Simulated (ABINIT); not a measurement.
AlAs:

```
As Al
1.0
     0.00000    2.83040    2.83040
     2.83040    0.00000    2.83040
     2.83040    2.83040    0.00000
As Al
1 1
Direct
  0.75000 0.75000 0.75000
  0.00000 0.00000 0.00000
```

Base run:

* Program: ABINIT 10.8.3 (patched build)
* Functional: OLYP
* Potentials or basis: JTH PAW PBE v2.0
* Cutoff: 408 eV
* k mesh: 8 × 8 × 8
* Occupations: fermi-dirac, width 0.05 eV
* Spin: spin-orbit coupling, no magnetisation

Its results: band gap on the k mesh 1.64 eV, indirect (least direct gap 2.24 eV); pressure 3.0 GPa.

Q: The run is repeated on the same cell with these changes: functional from OLYP to PBE. What comes out?

A: Band gap on the k mesh 1.34 eV, indirect (least direct gap 1.95 eV); pressure 2.5 GPa.

PBE binds more tightly than OLYP, so the same cell stands under less pressure.

Caveats: the PAW data sets were made with another functional, which shifts forces and pressure a little (some runs).

Wall times with 2 atoms in the input: OLYP band structure with spin-orbit coupling, 1.7 min; PBE band structure with spin-orbit coupling, 2.3 min. They ran on one thread of AMD EPYC 9R45 (Zen 5). Each time covers all that its run computed. The hosts were shared with other jobs.
